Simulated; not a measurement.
# Bi on an In site in InP

Level of theory: DFT PBE, scalar-relativistic, plane waves, PAW. (420 eV cutoff, 3×3×3 k-mesh, Gaussian smearing of 0.01 eV, collinear spin in charge +1 alone)

Host crystal, relaxed:

```xyz
4
Lattice="4.2063 0.0000 0.0000 -2.1031 3.6427 0.0000 0.0000 0.0000 6.9051" Properties=species:S:1:pos:R:3 pbc="T T T"
In    2.1031    1.2142    3.4537
In    0.0000    2.4285    0.0012
P     2.1031    1.2142    6.0408
P     0.0000    2.4285    2.5882
```

Supercell of 12 atoms, rows in host cell vectors: 0 0 -1; -1 -2 0; -1 1 0. Atoms relax at the host's cell, keeping the symmetry that the supercell leaves at the site. The cell is small, so energies carry finite-size errors of tenths of an eV. The host's Kohn–Sham gap is 0.50 eV. Atoms are taken from and returned to the elements' standard states. Charged cells are corrected for image charges with the computed static dielectric tensor (mean 14.2) and aligned with the host's potential at far atoms (alignment terms reach 0.71 eV; the program doubts the alignment in some charges, where it is up to 0.71 eV). No band-filling term is added, and the Fermi level counts from the host's valence band top.

Spin-orbit coupling is left out, which matters for the bands and energies of heavy elements.

Defect: Bi on an In site at (0.667, 0.333, 0.500) of the host cell.

(1) What is the formation energy of the neutral defect?

(2) Does the neutral defect carry a moment, and how do its surroundings relax?

(3) Charges +2, +1, 0 were computed. Which is stable where in the gap?

## Answers

(1) 1.53 eV.

(2) The neutral run had no spin polarisation, so a moment wasn't tested. The nearest neighbours before are 3 P at 2.58 Å, 1 P at 2.59 Å; after relaxation the atoms near the site are 3 P at 2.75 Å, 1 P at 2.80 Å; the largest move is 0.21 Å.

(3) Among the charges computed the stable one is +1 at the valence band top, changing to 0 at 0.25 eV. In charge +2 the extra carrier would gain by moving to a band edge of the host, so it isn't bound in the gap. In charge +2, +1 the cell has partly filled bands: a level of the defect may be part filled, the carrier may sit in the host's bands, or levels may cross between the k points, so transitions that involve it are doubtful. Without the alignment that the program doubts, the level (+1/0) would lie at 0.63 eV, outside the gap, so these runs don't decide whether the defect changes charge there. Levels between neighbouring charges: (+2/+1) -0.40 eV, (+1/0) 0.25 eV.

Cost: 4 runs of about 8.7 core-minutes in all, on Arm Neoverse V1 (shared hosts).